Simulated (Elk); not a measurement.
MgO under changes of volume

One of the cells (9.221 Å³/atom); the others are scaled copies at fixed shape and fractional positions:

```xyz
2
Lattice="0.0000 2.0970 2.0970 2.0970 0.0000 2.0970 2.0970 2.0970 0.0000" Properties=species:S:1:pos:R:3 pbc="T T T"
Mg    0.0000    0.0000    0.0000
O     2.0970    2.0970    2.0970
```

The cell is a database's computed one.

| Item | Value |
| --- | --- |
| Program | Elk 11.2.3 (patched build) |
| Functional | LDA |
| Potentials or basis | APW+lo converged |
| rgkmax | 10 |
| k mesh | 11 × 11 × 11 |
| Occupations | fermi-dirac, width 0.05 eV |
| Spin | no spin polarisation |

```csv
volume (Å³/atom),energy over the lowest point (meV/atom),gap on the mesh (eV)
8.668,?,?
8.853,1.39,5.20
9.037,0.00,4.99
9.221,2.61,4.78
9.406,8.82,4.59
9.590,18.25,4.41
9.775,30.61,4.23
```

Q: What does the run at 8.668 Å³/atom give?

A: Energy over the lowest point 7.20 meV/atom; gap on the mesh 5.42 eV.

Worked out: A Birch-Murnaghan fit of order 3 (a polynomial in V^(-2/3)) to the other rows has its minimum at 9.01 Å³/atom with B0 = V·E''(V) = 173 GPa and B' = 4.3. It gives 7.27 meV/atom at 8.668 Å³/atom, against the run's 7.20. A straight line through the other rows of the gap, of slope -9.78 eV per unit of ln V (its deformation potential), extrapolates to 5.40 eV, against the run's 5.42.

Energies are extrapolated to zero smearing.

Cost: 7 timed runs behind this (LDA equation of state; inputs of 2 atoms) took 63 to 74 s of wall time each (median 69 s), on 2 threads of Arm Neoverse N1. Launch command: `OMP_NUM_THREADS=2 elk`. The hosts were shared with other jobs, which can slow a run.
